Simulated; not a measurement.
Wanted: the native input for a run.

```yaml
Task: band structure
Functional: r2SCAN
Potentials_or_basis: built-in PAW
Cutoff: "500 eV (not typed: the program's choice for these potentials)"
k_mesh: 8 × 8 × 8
Occupations: fermi-dirac, width 0.05 eV
Spin: collinear spin, ferromagnetic start
Starting_moments: "[0.0, 7.0, 0.0, 0.0, 0.0] μB"
Path: "[[\"G\", \"X\", \"Y\", \"S\", \"G\", \"Z\", \"S1\", \"N\", \"P\", \"Y1\", \"Z\"], [\"X\", \"P\"]]"
Points_for_each_segment_of_the_path: 14
```

EuGe3Pt:

```
Pt Eu Ge
1.0
    -2.23165    2.23165    5.03125
     2.23165   -2.23165    5.03125
     2.23165    2.23165   -5.03125
Pt Eu Ge
1 1 3
Direct
  0.64751 0.64751 0.00000
  0.00000 0.00000 0.00000
  0.25688 0.75688 0.50000
  0.75688 0.25688 0.50000
  0.40450 0.40450 0.00000
```

The input as run:

input.yaml

```yaml
crystal:
  lattice:
    - [-2.23165, 2.23165, 5.03125]
    - [2.23165, -2.23165, 5.03125]
    - [2.23165, 2.23165, -5.03125]
  atoms:
    - { symbol: Pt, position: [0.64751, 0.64751, 0.0] }
    - { symbol: Eu, position: [0.0, 0.0, 0.0], spin: 7.0 }
    - { symbol: Ge, position: [0.25688, 0.75688, 0.5] }
    - { symbol: Ge, position: [0.75688, 0.25688, 0.5] }
    - { symbol: Ge, position: [0.4045, 0.4045, 0.0] }
hamiltonian:
  xc: r2scan
  pseudopotentials: { kind: paw }
magnetization:
  spin_polarized: true
kpoints:
  mp_grid: { grid: [8, 8, 8] }
  band_path:
    path:
      - [[0.0, 0.0, 0.0], [0.0, 0.0, 0.5], [-0.098371745, 0.098371745, 0.5], [-0.2991858725, 0.2991858725, 0.2991858725], [0.0, 0.0, 0.0], [0.5, 0.5, -0.5], [0.2991858725, 0.7008141275, -0.2991858725], [0.0, 0.5, 0.0], [0.25, 0.25, 0.25], [0.5, 0.5, -0.098371745], [0.5, 0.5, -0.5]]
      - [[0.0, 0.0, 0.5], [0.25, 0.25, 0.25]]
    npoints: 14
scf:
  occupations: { method: fermi_dirac, width: 0.05 }
  n_extra_bands: 12
output:
  forces: true
  stress: true
  eigenvalues: true
  fatbands: true
  write_density: true
  write_potential: true
  elf: true
  volumetric_format: npy
```

Potentials or basis: built-in PAW.

Command:

```sh
$ dft run input.yaml --threads 2 --pin off --max-ram 5632MiB --backend cpu --events-out ev --progress --plain --runs-dir out
```

Results of the run:

```yaml
Pressure: 0.3 GPa
Largest_force: 0.125 eV/Å
Band_gap_on_the_k_mesh: none (metal or under the smearing width)
Net_moment: 6.81 μB per cell
Absolute_moment: 7.05 μB per cell
Site_moments: Pt -0.02; Eu +6.80; Ge -0.02, -0.01 μB
```

Caveat: the magnetic or orbital state may not be the lowest; spin-orbit coupling is left out, which moves the levels of the heavy elements; without U or exact exchange the f levels are misplaced, which can close gaps and shift moments and volumes; the PAW data sets come from PBE, with cores solved anew for the run's functional, which leaves a small shift of forces and pressure.

Wall time 3.8 min on 2 threads of AMD EPYC 7R43 64-Core Processor (Zen 3) (shared host), peak memory 1.4 GiB.
